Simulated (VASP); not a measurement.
## HgTe (Coloradoite): equation of state with PBE

Crystal: HgTe (Coloradoite).

```
CELL_PARAMETERS angstrom
0.00000 3.21450 3.21450
3.21450 0.00000 3.21450
3.21450 3.21450 0.00000
ATOMIC_POSITIONS crystal
Hg 0.00000 0.00000 0.00000
Te 0.75000 0.75000 0.75000
```

```yaml
Program: VASP 6.6.1
Task: equation of state
Functional: PBE
Potentials_or_basis: VASP PAW PBE potentials, release 64 (Hg, Te)
Cutoff: 520 eV
k_mesh: 7 × 7 × 7
Occupations: fermi-dirac, width 0.05 eV
Spin: no spin polarisation
```

- Equilibrium volume: 36.88 Å³/atom (rough: see the caveat)
- Bulk modulus: 34 GPa (rough)

Energy against volume, from the lowest point:
```csv
volume (Å³/atom),energy (meV/atom)
31.223,121.25
31.887,88.20
32.551,61.06
33.215,39.20
33.880,22.06
34.544,9.15
35.208,0.00
```

All runs of the series together: 110 s on 1 thread of Intel(R) Xeon(R) Platinum 8559C (Emerald Rapids), on a shared host.

Caveat: the minimum lies near or beyond the end of the volumes run. The run has no spin-orbit coupling, so splittings on Hg, Te are missing.
